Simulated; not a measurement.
# Equation of state of TiOs

```cif
data_structure
_symmetry_space_group_name_H-M 'P 1'
_symmetry_Int_Tables_number 1
_cell_length_a 3.0800
_cell_length_b 3.0800
_cell_length_c 3.0800
_cell_angle_alpha 90.000
_cell_angle_beta 90.000
_cell_angle_gamma 90.000
_cell_volume 29.22
loop_
_atom_site_label
_atom_site_type_symbol
_atom_site_fract_x
_atom_site_fract_y
_atom_site_fract_z
_atom_site_occupancy
Ti1 Ti 0.50000 0.50000 0.50000 1
Os1 Os 0.00000 0.00000 0.00000 1
```

The runs use the primitive cell with vectors (3.080, 0.000, 0.000), (0.000, 3.080, 0.000), (0.000, 0.000, 3.080) Å, to which the k mesh refers.

The cell is COD entry 1537945, as deposited and not checked against the literature; nothing was relaxed.

Spin–orbit coupling is left out, though it moves levels of the heavy atoms by tenths of an eV or more.

Levels of theory: DFT, PBE, all-electron LAPW, scalar-relativistic; DFT, PBE, PAW with the program's default frozen-core files, scalar-relativistic.

For LAPW: a Γ-centred 13×13×13 k mesh, Fermi–Dirac smearing of 0.03 eV, basis error target 0.5 meV/atom, no spin polarisation. PAW takes a cutoff of 420 eV at this cell. The runs share mesh, smearing and spin set-up. Plane-wave (PAW) pressures include the program's estimate of the Pulay term.

The cell above is scaled evenly, with fractional coordinates and shape held.

**Question.** Estimate the equilibrium volume and bulk modulus that full-potential LAPW gives for this fixed shape.

**Answer.** V0 = 14.81 Å³/atom, B0 = 247 GPa, B0′ = 4.2, from a third-order Birch–Murnaghan fit to these pressures:
| V/V(cell) | V (Å³/atom) | P, LAPW (GPa) | P, PAW (GPa) |
| --- | --- | --- | --- |
| 0.9600 | 14.025 | 15.15 | 15.19 |
| 0.9800 | 14.317 | 9.03 | 9.06 |
| 1.0000 | 14.609 | 3.52 | 3.54 |
| 1.0200 | 14.901 | -1.46 | -1.45 |
| 1.0400 | 15.193 | -5.95 | -5.93 |

PAW's V0 lies 0.01 % from the all-electron value and its B0 0.1 %. Symmetry fixes shape and coordinates here, so this is the relaxed modulus.

Run times: 10 timed runs behind this (inputs of 2 atoms) took 4.1 to 47 s of wall time each (median 22 s), on one thread of Intel Xeon Platinum 8488C (Sapphire Rapids). Launch command: `dft run input.yaml --threads 1 --pin off --max-ram 2048MiB --backend cpu --events-out ev --progress --plain --runs-dir out`. The hosts were shared, so the times are rough. The program was a development build.
